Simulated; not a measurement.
**Which way does CsCl + KI ⇌ CsI + KCl run?**

Plane-wave DFT with scalar-relativistic PAW potentials, cutoff 420 eV, Γ-centred meshes chosen by cell and gap, Gaussian smearing with energies taken to zero width. Every cell was relaxed (cell and atoms) in a run of its own, within the symmetry of its start. Functional: PBEsol.

Total energies hold large constants for each element; a whole number of eV per atom of each element is taken off below, which cancels in a balanced reaction.

```tsv
compound	lowest structure computed	structures tried	V (Å³/atom)	gap on mesh (eV)	E (eV per formula unit, common shift removed)
CsCl	Fm-3m	2	41.03	4.89	-3.5473
KI	Fm-3m	1	42.98	3.87	-3.2552
CsI	Pm-3m	2	45.66	3.85	-3.1728
KCl	Fm-3m	2	30.41	5.10	-3.7412
```

Problem. Work out the reaction energy at 0 K.

Solution. ΔE = E(CsI) + E(KCl) − E(CsCl) − E(KI) = -0.111 eV, or -11 kJ per mole of reaction (-28 meV/atom). The right side is lower: Cs takes I and K takes Cl. The smaller cation ends with the smaller anion, the pairing that gives the greater sum of ionic lattice energies, which go as 1/(r₊ + r₋). All four are computed as solids; where they are solids at ordinary conditions entropy changes little. A lower structure that wasn't tried would shift the value, and mixed crystals may lie lower than either side. This functional puts CsCl lowest in Fm-3m, which isn't its usual phase at room temperature.

Spin-orbit coupling is left out, which matters for the bands of heavy elements.

Time and hardware: 4 timed runs behind this (PBEsol cell relaxation; inputs of 2 atoms) took 2 to 10 s of wall time each, on 1 to 4 threads of various AMD EPYC, Arm Neoverse and Intel Xeon processors (where recorded). Launch command of the longest: `dft run input.yaml --threads 1 --pin off --max-ram 1228MiB --backend cpu --events-out ev --progress --plain --runs-dir out`. Some hosts were shared with other jobs. The program was a development build.
